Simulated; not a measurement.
CdTe with Cl replacing Te — gradients around a point defect

Defect: Cl replacing Te, cell charge +1, 54 atoms; a supercell of CdTe (zinc blende type, F-43m) built from a structure deposited in the COD, with the ions relaxed around the defect (PBE).

Space group F-43m (No. 216); a = 18.8400 Å.

```
site  Wyckoff  site symmetry       x       y       z
 Cd1      16e            .3m  0.4171  0.0829  0.4171
 Cd3      24g           2.mm  0.7500  0.0830  0.7500
 Cd5      48h            ..m  0.7511  0.9168  0.5832
Cd14       4d           -43m  0.7500  0.7500  0.7500
Cd18      16e            .3m  0.0834  0.5834  0.9166
  Cl       4a           -43m  0.5000  0.0000  0.5000
Te29      48h            ..m  0.6657  0.9991  0.6657
Te32      16e            .3m  0.8331  0.8331  0.6669
Te36      16e            .3m  0.1667  0.6667  0.8333
Te42      24f           2.mm  0.0000  0.6662  0.0000
```

One atom of each set is listed; the run and its k-mesh use a cell of 54 atoms with edges of 13.32, 13.32, 13.32 Å.

The numbers come from a DFT calculation (PBE, plane waves and PAW (field gradients read without the response of the frozen cores, which leaves them typically 4 to 6 % off), scalar-relativistic, 420 eV cutoff, Γ-centred 2×2×2 k-points, Fermi–Dirac smearing 0.01 eV, cell charge +1).

V_zz is the principal component of the electric field gradient with the largest magnitude, η = (V_xx − V_yy)/V_zz and C_Q = eQV_zz/h.

Moments used: Q(35Cl) = -81.12 mb. A dash for C_Q marks nuclei without such a moment.

Q: List the sites by distance from the defect with their parameters.

A: The run is not spin-polarised.

```tsv
site	atoms alike	distance (Å)	V_zz (10²¹ V/m²)	η	C_Q (MHz)
Cl	1	0.00	0.00	–	0
Cd1	4	2.71	13.46	0.00	–
Te29	12	4.41	7.11	0.01	–
Cd5	12	5.22	1.03	0.68	–
Te42	6	6.29	0.88	0.17	–
Cd3	6	6.84	-1.34	0.43	–
Te36	4	7.69	-1.35	0.00	–
Te32	4	7.69	-0.56	0.00	–
Cd18	4	8.16	-0.088	0.00	–
Cd14	1	8.16	0.00	–	–
```

In the pure host every site is cubic and has no gradient, so all of these come from the defect and its images.

The impurity has 4 Cd at 2.71 Å.

The defect repeats with the cell of 54 atoms, so it feels its images. Cd3, Te36, Te32, Cd18 and Cd14 lie about as near to a second image as to the first, so V_zz and η there (zeros too) aren't those beside a lone defect. The relaxation keeps the site symmetry -43m of the start, so the impurity can't leave its site; a start off the site could end lower. A uniform background compensates the cell's charge. Without spin–orbit coupling the gradients at and beside Te can be off by some per cent, at some sites by more. With a gap of 0.8 eV on this mesh, small gradients can still move by 0.1 × 10²¹ V/m² or more as the k-mesh gets denser. The cell keeps the host's lattice, and with the defect in it the PBE pressure is 8 GPa (in a charged cell this depends on the convention for the mean potential).

The relaxation (3 steps) took 1.8 min of wall time (6.9 min of CPU time) and 5.8 GiB at its peak, on 4 threads of Intel Xeon 6975P-C (Granite Rapids) (x86_64; 16 cores open to the job, memory cap 8.0 GiB, no GPU), a shared host with a load of 0.8 a core.
